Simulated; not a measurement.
**ScB2: response to biaxial strain in the a-b plane**

One table from this session's results is given with a row withheld; the runs are named, their logs left out.

Program: an electronic-structure code. Level of theory: DFT PBE, scalar-relativistic, plane waves, PAW. These are calculated values, not measurements.

2 further runs of the same task are left out: 2 set aside as unsound or not needed.

**The system as given**

It takes space group P6/mmm (No. 191, hexagonal). The conventional cell has a = 3.143 Å, b = 3.143 Å, c = 3.522 Å, α = 90.00°, β = 90.00°, γ = 120.00°. Around Sc (site symmetry 6/mmm) lie 12 B at 2.53 Å. B (site symmetry -6m2) has 3 B at 1.81 Å and 6 Sc at 2.53 Å as nearest neighbours.

Structure file:

```cif
data_structure
_symmetry_space_group_name_H-M 'P6/mmm'
_symmetry_Int_Tables_number 191
_cell_length_a 3.1432
_cell_length_b 3.1432
_cell_length_c 3.5222
_cell_angle_alpha 90.000
_cell_angle_beta 90.000
_cell_angle_gamma 120.000
_cell_volume 30.14
loop_
_atom_site_label
_atom_site_type_symbol
_atom_site_symmetry_multiplicity
_atom_site_Wyckoff_symbol
_atom_site_fract_x
_atom_site_fract_y
_atom_site_fract_z
_atom_site_occupancy
Sc1 Sc 1 a 0.00000 0.00000 0.00000 1
B1 B 2 d 0.33333 0.66667 0.50000 1
```

It is the result of an earlier relaxation at this level (volume 10.05 Å³/atom; gap on the mesh: none (metal)).

The unstrained cell comes from an earlier run at this level (3 atoms, E(σ→0) -2450.1670 eV, gap none (metal)).

The first run:

File input.yaml:

```yaml
crystal:
  lattice:
    - [3.096037926, 0.0, 0.0]
    - [-1.548018963, 2.681247495, 0.0]
    - [0.0, 0.0, 3.5538634447]
  atoms:
    - { symbol: Sc, position: [0.0, 0.0, 0.0] }
    - { symbol: B, position: [0.3333333333, 0.6666666667, 0.5] }
    - { symbol: B, position: [0.6666666667, 0.3333333333, 0.5] }
basis:
  ecutwfc: 420
kpoints:
  mp_grid: { grid: [15, 15, 12] }
hamiltonian:
  xc: pbe
scf:
  occupations: { method: gaussian, width: 0.1 }
output:
  forces: true
  stress: true
  eigenvalues: true
relax:
  adjacent_minimum: "off"
  f_tol: 0.008
  max_steps: 40
  cell: { stress_tol: 0.05, fix: [a, b, gamma] }
```

Among the steps run: At -1.5 %; The cell strained by +1.5 %; The cell strained by -3.0 %; Strain +3.0 %; The cell strained by -4.5 %; The cell strained by +4.5 %.

One of the session's tables, all rows but one given; the rest of the session is left out.

Lengths are those of the vectors of the cell that was run; stresses in GPa:

```
strain (%)  ΔE (meV/atom)  a (Å)  b (Å)  c (Å)
      -4.5           70.7  3.002  3.002  3.591
      -3.0           30.7  3.049  3.049  3.567
      -1.5              ?      ?      ?      ?
      +0.0            0.0  3.143  3.143  3.522
      +1.5            7.2  3.190  3.190  3.504
      +3.0           27.9  3.237  3.237  3.487
      +4.5           60.9  3.285  3.285  3.471
```

Estimate the missing values for strain (%) = -1.5.

Worked estimate for «ΔE (meV/atom)». A straight line through the neighbours (-3.0, 30.7) and (0.0, 0.0) gives 30.7 + (0.0 − 30.7) × (-1.5 + 3.0) / (0.0 + 3.0) = 15.3; a parabola fitted to 4 rows on both sides gives 7.5.

As computed: ΔE (meV/atom): 7.5; a (Å): 3.096; b (Å): 3.096; c (Å): 3.543. In «ΔE (meV/atom)» the line misses by +7.8 and the parabola by 0.0.

ΔE is over the unstrained cell. Stress in GPa, positive in compression, on the Cartesian axes of the input. 

Wall time of the runs with 3 atoms in the input: PBE single point, 4.2 s; PBE cell relaxation (7 runs), 29 to 40 s each. They ran on one thread (processor not recorded). The times give a sense of scale, and aren't a controlled comparison. The program was a development build.
